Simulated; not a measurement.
Predict the output of the script below (the DFT code, driven from Python).

Input file `nb4fec2s4.yaml`:
```yaml
crystal:
  lattice:
    - [5.743158, 0.0, 0.0]
    - [0.0, 3.319236, 0.0]
    - [-1.855832, 0.0, 8.600798]
  atoms:
    - { symbol: Nb, position: [0.374419, 0.5, 0.634912] }
    - { symbol: Nb, position: [0.880766, 0.0, 0.633381] }
    - { symbol: Nb, position: [0.625581, 0.5, 0.365088] }
    - { symbol: Nb, position: [0.119234, 0.0, 0.366619] }
    - { symbol: Fe, position: [0.0, 0.0, 0.0], spin: 2.4 }
    - { symbol: C, position: [0.5, 0.0, 0.5] }
    - { symbol: C, position: [0.0, 0.5, 0.5] }
    - { symbol: S, position: [0.227181, 0.5, 0.167839] }
    - { symbol: S, position: [0.724038, 0.0, 0.169664] }
    - { symbol: S, position: [0.772819, 0.5, 0.832161] }
    - { symbol: S, position: [0.275962, 0.0, 0.830336] }
magnetization:
  spin_polarized: true
kpoints:
  mp_grid: { grid: [4, 7, 3] }
hamiltonian:
  xc: lda
scf:
  occupations: { method: cold, width: 0.1 }
basis:
  ecutwfc: "38 Ry"
output:
  forces: true
phonons:
  method: fd
  supercell: [2, 2, 2]
```

Script `run_convert.py`:
```python
import dft as az

setup = az.Calculation.from_yaml("nb4fec2s4.yaml")
print(setup.to_python())
```

```console
$ python run_convert.py
(
    az.Lattice.of(((5.743158, 0.0, 0.0), (0.0, 3.319236, 0.0), (-1.855832, 0.0, 8.600798)))
    .atom("Nb", (0.374419, 0.5, 0.634912))
    .atom("Nb", (0.880766, 0.0, 0.633381))
    .atom("Nb", (0.625581, 0.5, 0.365088))
    .atom("Nb", (0.119234, 0.0, 0.366619))
    .atom("Fe", (0.0, 0.0, 0.0), moment=2.4)
    .atom("C", (0.5, 0.0, 0.5))
    .atom("C", (0.0, 0.5, 0.5))
    .atom("S", (0.227181, 0.5, 0.167839))
    .atom("S", (0.724038, 0.0, 0.169664))
    .atom("S", (0.772819, 0.5, 0.832161))
    .atom("S", (0.275962, 0.0, 0.830336))
    .calculation()
    .basis(cutoff=517.016338673772)
    .kpoints(4, 7, 3)
    .functional("lda")
    .spin("collinear")
    .occupations(method="cold", width=0.1)
    .phonons(method="fd", supercell=(2, 2, 2))
    .forces()
)
```

The input is only written out: it wasn't run, and its settings aren't tested. The structure comes from a database and needn't be a stable phase.

Time and hardware: the run behind this (11 atoms in its input) took 0.3 s on one thread of Intel Xeon 6975P-C (Granite Rapids). The host was shared, so the time is rough. The program was a development build.
